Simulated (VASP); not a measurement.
The system is Cs2AgSbBr6.

```
CELL_PARAMETERS angstrom
0.00000 5.68925 5.68925
5.68925 0.00000 5.68925
5.68925 5.68925 0.00000
ATOMIC_POSITIONS crystal
Cs 0.75000 0.75000 0.75000
Cs 0.25000 0.25000 0.25000
Ag 0.50000 0.50000 0.50000
Sb 0.00000 0.00000 0.00000
Br 0.75155 0.24845 0.24845
Br 0.24845 0.24845 0.75155
Br 0.24845 0.75155 0.75155
Br 0.24845 0.75155 0.24845
Br 0.75155 0.24845 0.75155
Br 0.75155 0.75155 0.24845
```

The cell comes from a database or a generator and needn't be the stable form of this composition.

- Program: VASP 6.6.1
- Task: relaxation of cell and atoms
- Functional: PBEsol
- Potentials or basis: VASP PAW PBE potentials, release 64 (Cs_sv, Ag, Sb, Br)
- Cutoff: 600 eV
- k mesh: 4 × 4 × 4
- Occupations: gaussian, width 0.03 eV
- Spin: no spin polarisation

At the start: pressure -1.7 GPa; volume 36.83 Å³/atom.

Q: How do energy, volume and symmetry change on relaxing?

A: Over 7 steps the energy falls by 16.6 meV/atom and the volume is 34.04 Å³/atom (-7.6 %); space group Fm-3m (No. 225, to 0.05 Å).

Step by step:
```tsv
step	energy change (eV)	largest force (eV/Å)	pressure (GPa)	volume (Å³)
1	0.0000	0.0399	-1.68	368.29
2	-0.1364	0.2007	-0.39	348.12
3	-0.1432	0.2446	0.01	343.01
4	-0.1578	0.1465	0.02	341.66
5	-0.1656	0.0126	0.04	339.83
6	-0.1656	0.0042	0.05	339.73
7	-0.1657	0.0016	-0.01	340.44
```

Final structure:
```yaml
crystal:
  lattice:
    - [0.00000, 5.54205, 5.54205]
    - [5.54205, 0.00000, 5.54205]
    - [5.54205, 5.54205, 0.00000]
  atoms:
    - { symbol: Cs, position: [0.75000, 0.75000, 0.75000] }
    - { symbol: Cs, position: [0.25000, 0.25000, 0.25000] }
    - { symbol: Ag, position: [0.50000, 0.50000, 0.50000] }
    - { symbol: Sb, position: [0.00000, 0.00000, 0.00000] }
    - { symbol: Br, position: [0.74858, 0.25142, 0.25142] }
    - { symbol: Br, position: [0.25142, 0.25142, 0.74858] }
    - { symbol: Br, position: [0.25142, 0.74858, 0.74858] }
    - { symbol: Br, position: [0.25142, 0.74858, 0.25142] }
    - { symbol: Br, position: [0.74858, 0.25142, 0.74858] }
    - { symbol: Br, position: [0.74858, 0.74858, 0.25142] }
```

Caveat: the PAW data sets were made with another functional, which shifts forces and pressure a little.

Run time: the PBEsol cell relaxation behind this (10 atoms in its input) took 6 min (wall time) on 2 MPI ranks of AMD EPYC 9R45 (Zen 5). Launch command: `mpirun -np 2 vasp_std > vasp.out`. The host was shared with other jobs.
